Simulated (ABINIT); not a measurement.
The system is PIr2.

```xyz
3
Lattice="0.0000 2.7675 2.7675 2.7675 0.0000 2.7675 2.7675 2.7675 0.0000" Properties=species:S:1:pos:R:3 pbc="T T T"
Ir    4.1513    4.1513    4.1513
Ir    1.3838    1.3838    1.3838
P     0.0000    0.0000    0.0000
```

Base run:

```yaml
Program: ABINIT 10.8.3 (patched build)
Functional: revPBE
Potentials_or_basis: JTH PAW PBE v2.0
Cutoff: 544 eV
k_mesh: 8 × 8 × 8
Occupations: fermi-dirac, width 0.05 eV
Spin: no spin polarisation
```

Its results: band gap on the k mesh none (metal or under the smearing width); pressure 10.5 GPa.

Task: After a change of settings the same cell gave: band gap on the k mesh none (metal or under the smearing width); pressure 9.3 GPa. Which change was it?
A. functional from revPBE to WC
B. functional from revPBE to LDA; potentials or basis from JTH PAW PBE v2.0 to JTH PAW LDA v2.0
C. functional from revPBE to PBEsol; k mesh from 8 × 8 × 8 to 6 × 6 × 6
D. functional from revPBE to PW91

Result: D.

PW91 binds more tightly than revPBE, so the same cell stands under less pressure.

Caveats: the PAW data sets were made with another functional, which shifts forces and pressure a little; spin-orbit coupling is left out, which moves the levels of the heavy elements.

Runs at the PBE level aren't shown here.

Wall time of the runs with 3 atoms in the input: PBEsol single point, 29 s; revPBE band structure, 1.9 min; LDA band structure, 2.1 min; PW91 band structure, 2.3 min; WC band structure, 2.6 min. They ran on one thread of Arm Neoverse V1. Launch command: `abinit run.abi > log 2>&1`. The times give a sense of scale, and aren't a controlled comparison. The hosts were shared with other jobs.
